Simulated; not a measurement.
# Cancellation of cutoff errors in In₂Se₃

These are results of an electronic-structure code, DFT PBE, scalar-relativistic, plane waves, PAW, not measurements.

```
CELL_PARAMETERS angstrom
3.97541 0.00000 0.00000
1.98610 3.44403 0.00000
0.01644 0.02833 9.86408
ATOMIC_POSITIONS crystal
In 0.33315 0.33417 0.81037
In 0.66685 0.66583 0.18963
Se 0.00000 0.00000 0.00000
Se 0.33344 0.33118 0.32365
Se 0.66656 0.66882 0.67635
```

| Quantity | Value |
| --- | --- |
| Γ-centred k-mesh | 10×10×4 |
| occupation rule | Gaussian smearing, 0.01 eV |
| spin treatment | unpolarised |

A second cell has all atoms moved and the lattice slightly strained:

```yaml
crystal:
  lattice:
    - [3.99276, 0.03909, -0.00152]
    - [2.02863, 3.50612, -0.04325]
    - [0.01303, -0.09287, 9.96744]
  atoms:
    - { symbol: In, position: [0.35543, 0.33185, 0.81471] }
    - { symbol: In, position: [0.65069, 0.69514, 0.17993] }
    - { symbol: Se, position: [0.00541, 0.01023, 0.00361] }
    - { symbol: Se, position: [0.32110, 0.34796, 0.33082] }
    - { symbol: Se, position: [0.67969, 0.66794, 0.67457] }
```

It ran on a 8×8×4 mesh, another than the first cell's, which shifts the difference by nearly the same amount at every cutoff. Both were run at several values of the cutoff; energies per atom at zero smearing, errors against the largest value (600 eV), which isn't proved converged itself.

```tsv
cutoff	error, first cell (meV)	error, second cell (meV)
200 eV	5034.43	5022.45
250 eV	615.93	615.39
300 eV	44.81	44.57
350 eV	2.80	2.62
420 eV	1.05	1.00
```

Q: At the largest value the second cell lies 19.41 meV/atom above the first. What is the error of that difference at each value, and where does each quantity come within 1 meV/atom?

A: The error of the difference is the second cell's error less the first's:
```
cutoff difference (meV) its error (meV)
200 eV              7.42           -11.98
250 eV             18.87            -0.54
300 eV             19.17            -0.23
350 eV             19.23            -0.17
420 eV             19.36            -0.05
```

No value below the largest brings the first cell's total energy within 1 meV/atom, while the difference is there from 250 eV on. Most of the error cancels, by a factor of about 191 in the median. A missing short wave mostly misdescribes the region near each nucleus, which both cells share; what doesn't cancel comes largely from the change of volume and bonding.

6 further runs of this set aren't shown.

Run times: 12 timed runs behind this (PBE single point; inputs of 5 atoms) took 10 to 50 s of wall time each (median 20 s), on one thread of Intel Xeon 6975P-C (Granite Rapids). Launch command: `dft run input.yaml --threads 1 --pin off --max-ram 2560MiB --backend cpu --events-out ev --progress --plain --runs-dir out`. The hosts were shared, so the times are rough. The program was a development build.
